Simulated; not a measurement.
# CaPd₂ (distorted cell): a single point

With the Python package of the program (0.2.0).

The script reads `POSCAR`:
```text
CaPd2
1.0
   0.00000000    3.83964000    3.83964000
   3.83964000    0.00000000    3.83964000
   3.83964000    3.83964000    0.00000000
Ca Pd
2 4
Direct
   0.75057000    0.74941000    0.75825000
   0.49001000    0.51875000    0.54118000
   0.12600000    0.60015000    0.13681000
   0.12454000    0.13825000    0.60647000
   0.62127000    0.09220000    0.14901000
   0.12210000    0.12965000    0.09949000
```

Run as a notebook:

In [1]:
```python
from collections import Counter
from pathlib import Path
import json
import warnings

import dft as az
from ase.io import read
import numpy as np
from pymatgen.core import Structure

warnings.simplefilter('ignore', az.DeckWarning)
```

In [2]:
```python
atoms = read('POSCAR', format='vasp')
capd2 = az.Crystal.from_ase(atoms)

# functional, basis and sampling
model = (
    capd2.calculation()
    .functional(az.Functional.PBESOL)
    .basis(510)  # a bare number is in eV
    .kpoints(spacing=0.39)  # the mesh must be finer for metals
    .occupations(az.OccupationsMethod.FERMI_DIRAC)
    .density()  # keep the density on its grid
    .potential()  # keep the local potentials
    .electron_localization_function()  # 1 for a lone pair or bond, 0.5 for a uniform gas
    .output_files(volumetric_format='npy')
    .band_table()
    .density_of_states(method='smearing', broadening_width=0.3, nscf_kmesh_spacing=0.36)  # states per eV and cell
    .bader_charges()
)
outcome = model.run(events_out='events.ndjson')
summary = outcome.report
```

In [3]:
```python
summary['n_kpoints'], summary['n_symmetry_ops'], summary['n_pw']
```
Out [3]:
```text
(36, 1, 2891)
```

In [4]:
```python
summary['kweights']
```
Out [4]:
```text
[0.015625, 0.03125, 0.015625, 0.03125, 0.03125, 0.03125, 0.03125, 0.015625, 0.03125, 0.015625,
 0.03125, 0.03125, 0.03125, 0.03125, 0.03125, 0.03125, 0.03125, 0.03125, 0.03125, 0.03125, 0.03125,
 0.03125, 0.03125, 0.03125, 0.03125, 0.03125, 0.015625, 0.03125, 0.015625, 0.03125, 0.03125,
 0.03125, 0.03125, 0.015625, 0.03125, 0.015625]
```

In [5]:
```python
summary['n_electrons']
```
Out [5]:
```text
92.0
```

In [6]:
```python
with open('events.ndjson') as stream:
    kinds = Counter(json.loads(line)['event'] for line in stream)
print('events:', {kind: kinds[kind] for kind in ('scf_iter', 'scf_done', 'notice', 'finished')})
```
```text
events: {'scf_iter': 8, 'scf_done': 1, 'notice': 2, 'finished': 1}
```

In [7]:
```python
print(f'free energy      {summary["free_energy_ev"]:.5f} eV')
print(f'per atom         {summary["free_energy_ev"] / len(outcome.lattice.sites):.5f} eV')
print(f'SCF iterations   {summary["n_iterations"]}  (converged: {summary["converged"]})')
```
```text
free energy      -31217.87494 eV
per atom         -5202.97916 eV
SCF iterations   8  (converged: True)
```

In [8]:
```python
folder = Path(outcome.write_results('fields'))
print('densities in e/A^3, potentials in eV, ELF without unit')
for name in sorted(p.name for p in folder.glob('*.npy')):
    field = np.load(folder / name)
    print(f'{name:16s} {str(field.shape):16s} min {field.min():10.4f}  mean {field.mean():10.4f}  max {field.max():10.4f}')
```
```text
densities in e/A^3, potentials in eV, ELF without unit
elf.npy          (40, 40, 40)     min     0.0250  mean     0.2705  max     0.8666
rho.npy          (40, 40, 40)     min     0.0448  mean     0.8126  max    13.9256
v_es.npy         (40, 40, 40)     min   -77.6259  mean     7.2925  max    17.3000
v_tot.npy        (40, 40, 40)     min  -104.6926  mean    -4.0174  max     9.5186
```

In [9]:
```python
gap = None if 'band_edges_ev' not in summary else summary['band_edges_ev'][1] - summary['band_edges_ev'][0]
print('gap on the k mesh:', 'withheld (metal, or smearing too wide to tell)' if gap is None else f'{gap:.3f} eV')
print('lowest empty less highest filled band, by band count:', round(summary['gap_by_band_count_ev'], 3), 'eV')

dos = outcome.density_of_states()
energy = np.asarray(dos.energies_ev) - dos.fermi_ev
top = min(levels[-1] for levels in summary['eigenvalues_ev']) - dos.fermi_ev  # the computed bands end here
total = np.asarray(dos.spin_summed_g_bin_mean_per_ev)
print('E - E_F (eV)   states/eV')
for e in np.arange(-8, min(8, top), 0.5):
    print(f'{e:8.1f} {np.interp(e, energy, total):12.3f}')
```
```text
gap on the k mesh: withheld (metal, or smearing too wide to tell)
lowest empty less highest filled band, by band count: -0.973 eV
E - E_F (eV)   states/eV
    -8.0        0.000
    -7.5        0.000
    -7.0        0.000
    -6.5        0.043
    -6.0        0.453
    -5.5        0.860
    -5.0        2.185
    -4.5        3.766
    -4.0       10.770
    -3.5       13.338
    -3.0        9.715
    -2.5       11.992
    -2.0       10.537
    -1.5       12.376
    -1.0        6.080
    -0.5        4.619
     0.0        3.186
     0.5        1.405
     1.0        1.669
     1.5        3.767
     2.0        4.829
     2.5        6.512
     3.0        6.172
     3.5        1.838
     4.0        3.068
     4.5        2.771
```

In [10]:
```python
final = Structure(outcome.lattice.cell_ang, [s.symbol for s in outcome.lattice.sites], [s.position_frac for s in outcome.lattice.sites])
# count neighbours out to a fixed multiple of the shortest distance
for index, (site, neighbours) in enumerate(zip(final, final.get_all_neighbors(5.5))):
    first = min(n.nn_distance for n in neighbours)
    shell = [n for n in neighbours if n.nn_distance < 1.15 * first]
    mean = sum(n.nn_distance for n in shell) / len(shell)
    print(f'atom {index} {site.specie.symbol}: {len(shell)} neighbours within 1.15 of the shortest distance, mean {mean:.3f} A')

charges = outcome.bader_charges()
for atom in charges.atoms:
    print(f'Bader charge {atom.symbol:2s} {atom.partial_charge_e:+.3f} e')
```
```text
atom 0 Ca: 16 neighbours within 1.15 of the shortest distance, mean 3.226 A
atom 1 Ca: 12 neighbours within 1.15 of the shortest distance, mean 3.153 A
atom 2 Pd: 6 neighbours within 1.15 of the shortest distance, mean 2.717 A
atom 3 Pd: 6 neighbours within 1.15 of the shortest distance, mean 2.718 A
atom 4 Pd: 7 neighbours within 1.15 of the shortest distance, mean 2.757 A
atom 5 Pd: 6 neighbours within 1.15 of the shortest distance, mean 2.721 A
Bader charge Ca +1.315 e
Bader charge Ca +1.306 e
Bader charge Pd -0.660 e
Bader charge Pd -0.663 e
Bader charge Pd -0.655 e
Bader charge Pd -0.642 e
```

Reading the output:
- Absolute energies stand on the zero of these potentials, so only differences at equal settings mean something.
- The mesh is modest for a metal, so energies can be off by several to tens of meV an atom and pressures by half a GPa or more; differences at equal mesh fare better.
- A gap by band count of zero or less means overlapping bands, a metal.
- The fields are valence quantities on the plane-wave grid; their values near the nuclei depend on the potentials.
- The cell is a database structure, distorted on purpose.
- Levels are Kohn-Sham eigenvalues on this mesh, without spin-orbit coupling.
- The computed bands are complete only to about 4.8 eV above the Fermi level; beyond that the density of states is undercounted.
- Timing: 85 s on 1 thread of Arm Neoverse V2 (shared host), peak memory 0.64 GiB.

(Lines on the test bed's own set-up are left out of the output.)
